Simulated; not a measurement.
# What moves the field gradients of Na2SO4?

Cell of run 1: a structure deposited in the COD, atoms as given.

Space group Fddd:1 (No. 70); a = 5.8500, b = 9.7500, c = 12.2900 Å.

| site | Wyckoff | site symmetry | x | y | z |
| --- | --- | --- | --- | --- | --- |
| Na | 16f | .2. | 0.5000 | 0.6890 | 0.5000 |
| S | 8a | 222 | 0.0000 | 0.0000 | 0.0000 |
| O | 32h | 1 | 0.8530 | 0.9110 | 0.9310 |

One atom of each set is listed; the run and its k-mesh use a cell of 14 atoms with edges of 7.84, 6.81, 5.69 Å.

Relaxed positions (PBE, cell held):

Na (0.5000, 0.6842, 0.5000)
S (0.0000, 0.0000, 0.0000)
O (0.8524, 0.9094, 0.9313)

All runs are DFT with the program (plane waves and PAW, scalar-relativistic unless spin–orbit coupling is named, Γ-centred meshes, Fermi–Dirac smearing where given) in this cell.

Run 1: PBE, gradients read without the response of the cores, atoms as given; 420 eV, 5×5×5 k-points, smearing 0.02 eV.
Run 2: PBE, gradients read without the response of the cores, atoms relaxed; 420 eV, 5×5×5 k-points, smearing 0.02 eV.
Run 3: r2SCAN, gradients read without the response of the cores, at the relaxed atoms; 500 eV, 5×5×5 k-points, smearing 0.02 eV.
Run 4: LDA, gradients read without the response of the cores, at the relaxed atoms; 420 eV, 5×5×5 k-points, smearing 0.02 eV; the PAW files are those made for PBE.

(1) What does each run give, and what moves the gradients most?

Answers

(1) 

```
run   Na V_zz (η)    S V_zz (η)    O V_zz (η)
  1  -1.15 (0.32)  -0.25 (0.75)  13.60 (0.09)
  2  -1.13 (0.62)   0.29 (0.58)  13.99 (0.10)
  3  -1.17 (0.65)   0.32 (0.37)  14.49 (0.10)
  4  -1.05 (0.62)   0.31 (0.57)  13.54 (0.11)
```

V_zz in 10²¹ V/m². Against run 1, the gradient tensors on these sites move by at most 0.60 in run 2 (O), 1.02 in run 3 (O), 0.53 in run 4 (O). Taken one at a time, the functional (between the two that differ most) moves the tensors on these sites by up to 0.95 (largest principal value of the change, on O), the positions of the atoms (as given or relaxed) by 0.60 (O). On some sites the largest principal value moves to another axis from run to run, and the sign of V_zz can flip with it.

In runs 1, 3, 4 the atoms aren't at the calculated equilibrium (largest force 0.50, 0.67, 0.56 eV/Å).

Time and hardware: 4 timed runs behind this (inputs of 14 atoms) took 6.1 to 18 s of wall time each, on one thread of AMD EPYC 9R45 (Zen 5). Launch command: `dft run input.yaml --threads 1 --pin off --max-ram 3072MiB --backend cpu --events-out ev --progress --plain --runs-dir out`. The hosts were shared, and the program was a development build.
